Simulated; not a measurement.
# Na (Im-3m): a series of runs

One crystal, Na, is run at these levels: PBE, LDA; tasks: relaxation of cell and atoms.

Everything below comes from runs of the program. Logs are shortened: lines on timing, memory, paths and dates and some standing lists are left out, and cuts for length are marked.

### 1 Starting point

It takes space group Im-3m (No. 229, cubic). Conventional cell: a = 4.282 Å, b = 4.282 Å, c = 4.282 Å, α = 90.00°, β = 90.00°, γ = 90.00°. Around Na (site symmetry m-3m) lie 8 Na at 3.71 Å.

### 2 Relaxation of cell and atoms, PBE, target pressure 30 GPa, at which the enthalpy is minimised

The input, input.yaml:

```yaml
crystal:
  lattice:
    - [-2.141, 2.141, 2.141]
    - [2.141, -2.141, 2.141]
    - [2.141, 2.141, -2.141]
  atoms:
    - { symbol: Na, position: [0.0, 0.0, 0.0] }
hamiltonian:
  xc: pbe
  pseudopotentials: { kind: paw }
kpoints:
  mp_grid: { grid: [9, 9, 9] }
scf:
  occupations: { method: fermi_dirac, width: 0.05 }
output:
  forces: true
  stress: true
  eigenvalues: true
relax:
  f_tol: 0.01
  max_steps: 40
  cell: { stress_tol: 0.05, p_target: 30.0 }
```

Potentials or basis: built-in PAW.

On the command line:

```bash
$ dft run input.yaml --threads 2 --pin off --max-ram 5632MiB --backend cpu --events-out ev --progress --plain --runs-dir out
```

What it wrote:

```text
Warning: RAYON_NUM_THREADS=2 ignored (pool sized by the plan → 2); use --threads N
Engine: dft, aarch64-unknown-linux-gnu
Pseudopotentials: kind: paw
Pseudopotential: Na, paw, valence charge 9, recommended cutoff 420 eV (normal), Na.paw
Functional definition: PBE
  parameter kappa = 0.804
  parameter beta = 0.06672455060314922
  exchange = pbe_x(kappa = kappa, mu = beta*pi^2/3)
  correlation = pbe_c(beta = beta)
Crystal: 1 atoms, lattice volume = 39.256 Å³
Basis set: ecut = 420 eV, 767 PW (Γ), exchange–correlation on 50×50×50 points (8 copies of the dense FFT grid, shifted against one another)
Bands: 9, of which v1, the nominal top of the filled ones, is band 5 counted from 1 (4 counted from 0)
Symmetry: 48 space group operations
Space group: Im-3m (ITA 229), of the structure as read, at distance tolerance 3.4e-5 Å
k-points: 35 of 729
Non-local potential: Na, projectors of the file, l = 0: 3, l = 1: 2, l = 2: 1
PAW form: soft (Blöchl's): semilocal exchange-correlation on the pseudo side does not see the compensation charge
PAW one-centre angular grid: Na, 110 points (default); XC on 64 Gauss nodes
Initial density: superposition of atomic densities (neutral atoms: chi_scale 0, normalization atom), corrected by the library's trained network
Initial wavefunctions: pseudopotential atomic-orbital guess
Functional: x = pbe(κ = 0.804, μ = 0.2195149727645171), c = pbe(β = 0.06672455060314922)
SCF iter   1: F=—  HF=-1486.419636 eV  |F-HF|=—  |Δ(HF+E_count)|=         —  Δρ=4.72e-4  dr2=4.15e-5  ethr=1.77e-3  ⟨swp⟩=5.1  Hψ=2042  notcnv=0
preconditioner: auto → none  [insulator: Δε(μ)=0.192 eV  Ē_g=7.591 eV  σ=0.050 eV  W_gap=0.74  n_scr=12 (ndim 8)  ℏωp=5.9 eV  f_vac=0.000  D(μ)=0.38/eV (n_scr^D=0)  ε∞_Penn≈1.6]
SCF iter   2: F=—  HF=-1486.419503 eV  |F-HF|=—  |Δ(HF+E_count)|=   1.33e-4  Δρ=1.50e-4  dr2=4.30e-6  ethr=4.61e-7  ⟨swp⟩=2.1  Hψ=772  notcnv=0
SCF iter   3: F=—  HF=-1486.419520 eV  |F-HF|=—  |Δ(HF+E_count)|=   1.66e-5  Δρ=4.74e-5  dr2=5.83e-7  ethr=4.78e-8  ⟨swp⟩=2.0  Hψ=429  notcnv=0
iter 4 did not close the SCF: its close was put off for the readings that it lacked (scf_convergence_deferred on its scf_iter line)
SCF iter   4: F=-1486.419525 eV  HF=-1486.419525 eV  |F-HF|=8.16e-8  |Δ(HF+E_count)|=   5.07e-6  Δρ=1.88e-5  dr2=5.40e-8  ethr=6.47e-9  ⟨swp⟩=2.0  Hψ=469  notcnv=0
iter 5 did not close the SCF: its close was put off for the readings that it lacked (scf_convergence_deferred on its scf_iter line)
SCF iter   5: F=-1486.419525 eV  HF=-1486.419525 eV  |F-HF|=2.75e-9  |Δ(HF+E_count)|=   3.93e-8  Δρ=3.62e-6  dr2=1.83e-9  ethr=6.00e-10  ⟨swp⟩=2.0  Hψ=448  notcnv=0
SCF iter   6: F=-1486.419525 eV  HF=-1486.419525 eV  |F-HF|=1.18e-11  |Δ(HF+E_count)|=   1.58e-9  Δρ=2.46e-7  dr2=9.10e-12  ethr=2.04e-11  ⟨swp⟩=2.0  Hψ=1009  notcnv=0
SCF 1 converged in 6 iterations: F = -1486.419525 eV  dr2 = 9.10e-12
relax step   1: F+E_penalty+E_count = -1486.41952469 eV  Δ(F+E_penalty+E_count) = +0.000e0 eV  max|allowed force component| = 0.000e0 eV/Å  Δτ_max = 0.0000 Å  P = -0.432 GPa  Ω = 39.256 Å³  (6 SCF iters, dr2 threshold 1.00e-7 eV, accepted)
Crystal: 1 atoms, lattice volume = 33.790 Å³
Basis set: ecut = 420 eV, 675 PW (Γ), exchange–correlation on 50×50×50 points (8 copies of the dense FFT grid, shifted against one another)
Initial density: handed on by an earlier stage of this run
Initial wavefunctions: those handed on with the density
iter 1 solved again at ethr=2.21e-6 eV; its pass at ethr=3.10e-3 eV (dr2=1.99e-4 eV) is discarded
SCF iter   1: F=—  HF=-1486.415822 eV  |F-HF|=—  |Δ(HF+E_count)|=         —  Δρ=6.00e-4  dr2=2.03e-4  ethr=2.21e-6  ⟨swp⟩=2.0  Hψ=3299  notcnv=0
preconditioner: auto → none  [insulator: Δε(μ)=0.208 eV  Ē_g=8.338 eV  σ=0.050 eV  W_gap=0.78  n_scr=12 (ndim 8)  ℏωp=6.4 eV  f_vac=0.000  D(μ)=0.34/eV (n_scr^D=0)  ε∞_Penn≈1.6]
SCF iter   2: F=—  HF=-1486.415778 eV  |F-HF|=—  |Δ(HF+E_count)|=   4.34e-5  Δρ=2.64e-4  dr2=3.29e-5  ethr=2.21e-6  ⟨swp⟩=2.3  Hψ=442  notcnv=0
SCF iter   3: F=—  HF=-1486.415776 eV  |F-HF|=—  |Δ(HF+E_count)|=   2.52e-6  Δρ=4.54e-5  dr2=1.23e-6  ethr=3.66e-7  ⟨swp⟩=1.1  Hψ=319  notcnv=0
SCF iter   4: F=-1486.415776 eV  HF=-1486.415776 eV  |F-HF|=4.30e-9  |Δ(HF+E_count)|=   7.41e-8  Δρ=4.48e-6  dr2=2.21e-9  ethr=1.11e-9  ⟨swp⟩=5.5  Hψ=1641  notcnv=0
SCF 2 converged in 4 iterations: F = -1486.415776 eV  dr2 = 2.21e-9
relax step   2: F+E_penalty+E_count = -1486.41577565 eV  Δ(F+E_penalty+E_count) = +3.749e-3 eV  max|allowed force component| = 0.000e0 eV/Å  Δτ_max = 0.0000 Å  P = +0.799 GPa  Ω = 33.790 Å³  energy of the carried Pulay correction = +6.163e-5 eV  (4 SCF iters, dr2 threshold 1.00e-7 eV, accepted)
Crystal: 1 atoms, lattice volume = 28.857 Å³
Basis set: ecut = 420 eV, 555 PW (Γ), exchange–correlation on 50×50×50 points (8 copies of the dense FFT grid, shifted against one another)
[... 45 lines left out ...]
preconditioner: auto → none  [insulator: Δε(μ)=0.329 eV  Ē_g=12.904 eV  σ=0.050 eV  W_gap=0.89  n_scr=0 (ndim 8)  ℏωp=9.3 eV  f_vac=0.000  D(μ)=0.24/eV (n_scr^D=0)  ε∞_Penn≈1.5]
SCF iter   2: F=—  HF=-1485.408306 eV  |F-HF|=—  |Δ(HF+E_count)|=   7.50e-5  Δρ=5.82e-4  dr2=4.31e-5  ethr=2.79e-6  ⟨swp⟩=2.0  Hψ=422  notcnv=0
SCF iter   3: F=—  HF=-1485.408300 eV  |F-HF|=—  |Δ(HF+E_count)|=   5.69e-6  Δρ=9.57e-5  dr2=1.63e-6  ethr=4.78e-7  ⟨swp⟩=1.0  Hψ=315  notcnv=0
SCF iter   4: F=-1485.408300 eV  HF=-1485.408300 eV  |F-HF|=8.06e-9  |Δ(HF+E_count)|=   1.52e-7  Δρ=9.95e-6  dr2=3.40e-9  ethr=1.11e-9  ⟨swp⟩=3.1  Hψ=1242  notcnv=0
SCF 7 converged in 4 iterations: F = -1485.408300 eV  dr2 = 3.40e-9
relax step   7: F+E_penalty+E_count = -1485.40830011 eV  Δ(F+E_penalty+E_count) = +1.439e-1 eV  max|allowed force component| = 0.000e0 eV/Å  Δτ_max = 0.0000 Å  P = +30.784 GPa  Ω = 16.086 Å³  energy of the carried Pulay correction = +3.436e-4 eV  (4 SCF iters, dr2 threshold 1.00e-7 eV, accepted)
Crystal: 1 atoms, lattice volume = 16.220 Å³
iter 1 solved again at ethr=9.80e-8 eV; its pass at ethr=3.10e-3 eV (dr2=8.82e-6 eV) is discarded
SCF iter   1: F=—  HF=-1485.433731 eV  |F-HF|=—  |Δ(HF+E_count)|=         —  Δρ=2.03e-4  dr2=7.76e-6  ethr=9.80e-8  ⟨swp⟩=2.1  Hψ=2674  notcnv=0
preconditioner: auto → none  [insulator: Δε(μ)=0.327 eV  Ē_g=12.848 eV  σ=0.050 eV  W_gap=0.89  n_scr=0 (ndim 8)  ℏωp=9.2 eV  f_vac=0.000  D(μ)=0.24/eV (n_scr^D=0)  ε∞_Penn≈1.5]
SCF iter   2: F=—  HF=-1485.433729 eV  |F-HF|=—  |Δ(HF+E_count)|=   2.40e-6  Δρ=1.02e-4  dr2=1.33e-6  ethr=8.62e-8  ⟨swp⟩=2.0  Hψ=422  notcnv=0
SCF iter   3: F=-1485.433728 eV  HF=-1485.433728 eV  |F-HF|=1.91e-8  |Δ(HF+E_count)|=   2.57e-7  Δρ=1.66e-5  dr2=5.03e-8  ethr=1.11e-9  ⟨swp⟩=3.0  Hψ=1085  notcnv=0
SCF 8 converged in 3 iterations: F = -1485.433728 eV  dr2 = 5.03e-8
relax step   8: F+E_penalty+E_count = -1485.43372830 eV  Δ(F+E_penalty+E_count) = -2.543e-2 eV  max|allowed force component| = 0.000e0 eV/Å  Δτ_max = 0.0000 Å  P = +29.994 GPa  Ω = 16.220 Å³  energy of the carried Pulay correction = +3.408e-4 eV  (3 SCF iters, dr2 threshold 1.00e-7 eV, accepted)
Basis set: ecut = 420 eV, 321 PW (Γ), exchange–correlation on 40×40×40 points (8 copies of the dense FFT grid, shifted against one another)
Initial wavefunctions: pseudopotential atomic-orbital guess (no wavefunctions were taken with the density)
iter 1 solved again at ethr=3.09e-8 eV; its pass at ethr=3.10e-3 eV (dr2=2.78e-6 eV) is discarded
SCF iter   1: F=—  HF=-1485.433195 eV  |F-HF|=—  |Δ(HF+E_count)|=         —  Δρ=2.35e-4  dr2=1.21e-6  ethr=3.09e-8  ⟨swp⟩=3.4  Hψ=3035  notcnv=0
SCF iter   2: F=—  HF=-1485.433193 eV  |F-HF|=—  |Δ(HF+E_count)|=   1.97e-6  Δρ=1.05e-4  dr2=2.18e-7  ethr=1.34e-8  ⟨swp⟩=2.0  Hψ=421  notcnv=0
SCF iter   3: F=—  HF=-1485.433194 eV  |F-HF|=—  |Δ(HF+E_count)|=   6.53e-7  Δρ=3.05e-5  dr2=1.85e-8  ethr=2.42e-9  ⟨swp⟩=2.5  Hψ=472  notcnv=0
SCF iter   4: F=—  HF=-1485.433194 eV  |F-HF|=—  |Δ(HF+E_count)|=   6.36e-8  Δρ=4.13e-7  dr2=1.17e-11  ethr=2.06e-10  ⟨swp⟩=2.5  Hψ=472  notcnv=0
SCF iter   5: F=-1485.433194 eV  HF=-1485.433194 eV  |F-HF|=2.27e-13  |Δ(HF+E_count)|=  3.20e-10  Δρ=1.99e-8  dr2=2.00e-14  ethr=1.00e-12  ⟨swp⟩=4.5  Hψ=945  notcnv=0
SCF 9 converged in 5 iterations: F = -1485.433194 eV  dr2 = 2.00e-14
relax step   9: F+E_penalty+E_count = -1485.43319378 eV  Δ(F+E_penalty+E_count) = +5.345e-4 eV  max|allowed force component| = 0.000e0 eV/Å  Δτ_max = 0.0000 Å  P = +29.998 GPa  Ω = 16.220 Å³  stress off target by 2.08e-3 GPa  SCF on the basis re-selected at this cell (its energy is not comparable with the rows above)  (5 SCF iters)
basis re-selected at this cell: Δ(F+E_penalty+E_count) = +5.345e-4 eV, ΔP = +0.004 GPa vs the last step (what re-selecting the basis moved, of the pressure what is left beyond the Pulay correction that the steps carried, after the strain that the cell walked since its last selection, with what the two solves' SCF thresholds leave and, on support functions, any second-order correction that the steps lacked; it is no measure of the basis error at this ecutwfc). The dense FFT grid was sized anew with the basis: this SCF ran on 20×20×20 points, the steps before it on 25×25×25, so part of this shift can come from that change (see relax.cell in the input reference). This SCF's stress stands 2.08e-3 GPa from its target on what of the cell is left free (relax.cell.stress_tol is 5.00e-2 GPa) and its largest allowed force component is 0.00e0 eV/Å (relax.f_tol is 1.00e-2 eV/Å): within both
SCF converged after 5 iterations
Free energy (F): -1485.433194 eV
Harris-Foulkes:  -1485.433194 eV  (|F-HF|=2.27e-13)
Internal energy: -1485.430977 eV  (E = F + TS)
E sigma→0 (E₀):  -1485.432085 eV
Entropy (-TS):   -0.002217 eV (-2.217 meV/atom)
Fermi energy:    7.440496 eV
--- Per-component energies (eV) ---
  E_band       = -192.746466
  E_kinetic    = 123.163628
  E_local      = -1171.505945  (includes V_loc(G=0)·N_el)
  E_nonlocal   = 116.374997
  E_hartree    = 414.972154
  E_xc         = -39.912794
  E_vxc        = -51.377766  (∫ρ·V_xc dr)
  E_paw        = -263.058358  (= ΣΔE_a)
  E_vpaw       = -39.345652  (= ΣTr[D̂ρ^β])
  E_aug_tail   = -0.000039  (compensation charges beyond the density's cutoff)
  E_ewald      = -665.464621
  E_smearing   = -0.002217  (= −TS)
  E_closure    = -0.000000  (closes the sum)
  Σ components = -1485.433194   (vs F -1485.433194, Δ=0.00e0)
--- Forces (eV/Å), atoms counted from 1 ---
  atom   1  Na    -0.00000000     0.00000000    -0.00000000
  max |Σ_I F_I| component: 4.56e-32 eV/Å
--- Stress (GPa, compression-positive) ---
       29.997919       0.000000      -0.000000
        0.000000      29.997919      -0.000000
       -0.000000      -0.000000      29.997919
  P = ⅓ Tr σ = 29.9979 GPa (299.979 kbar)
--- Band table (eV; the first three rows and the last of 35) ---
  k-point 0: bands = ["-45.8713", "-17.5621", "-17.5621", "-17.5621", "1.9562", "25.4873", "25.4873", "25.4873", "27.2047"]
  k-point 1: bands = ["-45.8629", "-17.6213", "-17.5779", "-17.5628", "2.3549", "22.1808", "23.6991", "25.2899", "25.6068"]
  k-point 2: bands = ["-45.8414", "-17.7672", "-17.6178", "-17.5648", "3.5102", "17.8233", "21.6542", "24.1157", "24.8904"]
  k-point 34: bands = ["-45.7529", "-17.8693", "-17.8560", "-17.8560", "11.9915", "13.2344", "16.3495", "16.3495", "17.2369"]
--- Relaxed structure (8 steps of the walk, 8 accepted, 1 SCFs on fresh bases) ---
  F+E_penalty+E_count = -1485.43319378 eV   max|allowed force component| = 0.000e0 eV/Å   (the final SCF, on the basis selected at the relaxed cell)
  cell:  # Å, volume = 16.2198 Å³
    - [-1.5946367605329936, 1.5946367605329936, 1.594636760532994]
    - [1.5946367605329936, -1.5946367605329936, 1.594636760532994]
    - [1.5946367605329936, 1.5946367605329936, -1.594636760532994]
  atoms:
    - { symbol: Na, position: [0.0, 0.0, 0.0] }
```

Wall time 7 s (2 threads of Arm Neoverse N1, shared host); peak memory 0.27 GiB.

Results:

- Free energy: -1485.4332 eV
- Relaxed volume: 16.22 Å³/atom
- Relaxed cell: a = 2.762 Å, b = 2.762 Å, c = 2.762 Å, α = 109.47°, β = 109.47°, γ = 109.47°
- Space group after relaxing (to 0.05 Å): Im-3m (No. 229)
- Energy change on relaxing (the enthalpy is what falls): +986.3 meV/atom
- Ionic steps: 9
- Pressure after relaxing: 30.0 GPa
- Band gap on the k mesh: none (metal or under the smearing width)

The path:
```tsv
step	energy change (eV)	largest force (eV/Å)	volume (Å³)
1	0.0000	0.0000	39.26
2	0.0037	0.0000	33.79
3	0.0586	0.0000	28.86
4	0.1946	0.0000	24.32
5	0.4437	0.0000	20.38
6	0.8673	0.0000	16.89
7	1.0112	0.0000	16.09
8	0.9858	0.0000	16.22
9	0.9863	0.0000	16.22
```

Final structure:
```xyz
1
Lattice="-1.5946 1.5946 1.5946 1.5946 -1.5946 1.5946 1.5946 1.5946 -1.5946" Properties=species:S:1:pos:R:3 pbc="T T T"
Na    0.0000    0.0000    0.0000
```

Levels at points of the mesh, in eV from the Fermi level:
```
           k point  band 1  band 2  band 3  band 4  band 5  band 6  band 7  band 8
(0.00, 0.00, 0.00)  -53.31  -25.00  -25.00  -25.00   -5.48   18.05   18.05   18.05
```

Caveat: the volume moved by over 15 %; the plane-wave basis is chosen anew once the cell has moved, so the energies of steps on either side of that aren't comparable.

[end of part 1 of 2]
